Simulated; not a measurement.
Write the native input for the program that does the following.

```yaml
Task: relaxation of cell and atoms
Functional: PBEsol
Potentials_or_basis: all-electron LAPW, scalar-relativistic
Basis_error_allowed: 0.001 eV/atom
k_mesh: 10 × 10 × 10
Occupations: fermi-dirac, width 0.05 eV
Spin: no spin polarisation
Target_pressure: 10 GPa
```

In:

```
In
1.0
    -1.88253    1.88253    1.88253
     1.88253   -1.88253    1.88253
     1.88253    1.88253   -1.88253
In
1
Direct
  0.00000 0.00000 0.00000
```

This isn't the form of In at room conditions, which is tetragonal.

These files were run (other wordings do the same):

input.yaml

```yaml
crystal:
  lattice:
    - [-1.88252524, 1.88252524, 1.88252524]
    - [1.88252524, -1.88252524, 1.88252524]
    - [1.88252524, 1.88252524, -1.88252524]
  atoms:
    - { symbol: In, position: [0.0, 0.0, 0.0] }
kpoints:
  mp_grid: { grid: [10, 10, 10] }
scf:
  occupations: { method: fermi_dirac, width: 0.05 }
hamiltonian:
  xc: pbesol
  pseudopotentials: { kind: all_electron, lapw: { basis_error: 0.001 } }
output:
  forces: true
  stress: true
relax:
  f_tol: 0.005
  max_steps: 60
  cell: { p_target: 10 }
```

Potentials or basis: all-electron LAPW, scalar-relativistic.

Launch:

```bash
$ dft run input.yaml --threads 1 --pin off --max-ram 3072MiB --backend cpu --events-out ev --progress --plain --runs-dir out
```

Results of the run:

| Property | Result |
| --- | --- |
| Relaxed volume | 22.11 Å³/atom |
| Relaxed cell | a = 3.062 Å, b = 3.062 Å, c = 3.062 Å, α = 109.47°, β = 109.47°, γ = 109.47° |
| Space group after relaxing (to 0.05 Å) | Im-3m (No. 229) |
| Energy change on relaxing (the enthalpy is what falls) | +92.2 meV/atom |
| Ionic steps | 5 |
| Pressure after relaxing | 10.0 GPa |

Caveat: the volume moved by over 15 %.

Wall time 8.8 s on 1 thread of Arm Neoverse V2, on a shared host, peak memory 0.24 GiB.
